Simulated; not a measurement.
**Na2WO4: gradients before and after relaxing the atoms**

Start: a structure deposited in the COD, atoms as given.

Space group Fd-3m:1 (No. 227); a = 9.1297 Å.

```
site  Wyckoff  site symmetry       x       y       z
  Na      16c           .-3m  0.6250  0.6250  0.1250
   W       8b           -43m  0.0000  0.0000  0.5000
   O      32e            .3m  0.8872  0.8872  0.3872
```

One atom of each set is listed; the run and its k-mesh use a cell of 14 atoms with edges of 6.46, 6.46, 6.46 Å.

Computed with an electronic-structure code: DFT, PBE, plane waves and PAW, scalar-relativistic, 420 eV cutoff, Γ-centred 4×4×4 k-points, Fermi–Dirac smearing 0.02 eV.

The largest force at the start is 0.60 eV/Å. Relaxing the ions at fixed cell moves them by 0.012 Å at most (atom 7, O) and 0.009 Å rms. End positions:

Na (0.6250, 0.6250, 0.1250)
W (0.0000, 0.0000, 0.5000)
O (0.8865, 0.8865, 0.3865)

| site | moved (Å) | first shell before | first shell after | V_zz before (10²¹ V/m²) | η before |
| --- | --- | --- | --- | --- | --- |
| Na | 0.000 | 6 O at 2.40 Å | 6 O at 2.39 Å | 0.98 | 0.00 |
| O | 0.012 | 1 W at 1.78 Å | 1 W at 1.79 Å | 1.99 | 0.00 |

Problem. What are V_zz and η after the relaxation?

Solution. 

```tsv
site	V_zz after	η after	change of V_zz
Na	0.95	0.00	-0.03
O	2.13	0.00	+0.14
```

The largest change of V_zz is on O, from 1.99 to 2.13. In per cent, |V_zz| changes by -2 on Na, +7 on O (all sites that start above 0.5). Sites without a gradient aren't listed.

Without spin–orbit coupling the gradients at and beside W can be off by some per cent, at some sites by more.

Cost: of two timed runs behind this (inputs of 14 atoms), the shorter needed 9.9 s of wall time and the longer 19 s, on one thread of Arm Neoverse V2. Launch command: `dft run input.yaml --threads 1 --pin off --max-ram 2560MiB --backend cpu --events-out ev --progress --plain --runs-dir out`. The hosts were shared, so the times are rough. The program was a development build.
